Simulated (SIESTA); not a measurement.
**Sb: equation of state with PBE**

Crystal: Sb.

```xyz
1
Lattice="-1.5765 1.5765 2.7119 1.5765 -1.5765 2.7119 1.5765 1.5765 -2.7119" Properties=species:S:1:pos:R:3 pbc="T T T"
Sb    0.0000    0.0000    0.0000
```

This isn't the form of Sb at room conditions, which is rhombohedral.

* Program: SIESTA 5.4.2
* Task: equation of state
* Functional: PBE
* Potentials or basis: PseudoDojo 0.4 standard (PBE files)
* Basis: DZP (energy shift 0.002 Ry)
* Grid cutoff: 500 Ry
* Energy shift: 0.002 Ry
* k mesh: 12 × 12 × 12
* Occupations: fermi-dirac, width 0.05 eV
* Spin: no spin polarisation

```
Equilibrium volume                        : 29.06 Å³/atom (rough: see the caveat)
Bulk modulus at fixed shape and positions : 30 GPa (rough)
```

Energy against volume, from the lowest point:
```
volume (Å³/atom)  energy (meV/atom)
          25.344              89.08
          25.883              58.98
          26.423              36.77
          26.962              20.03
          27.501              10.40
          28.040               3.19
          28.580               0.00
```

All runs of the series together: 2.6 min on 1 thread of Arm Neoverse V1 (shared host).

Caveat: the fit is doubtful: noisy points or a state that changes with volume; the minimum lies near or beyond the end of the volumes run; semicore shells carry a single zeta, which can move pressures by several GPa and volumes by a few percent; the cell was scaled at fixed shape and fractional positions, which overstates the stiffness of a crystal with free parameters, most of all of layers and chains; the basis of atomic orbitals isn't converged, which shifts pressures, moduli and gaps. Spin-orbit coupling is left out, which matters for the levels of Sb.
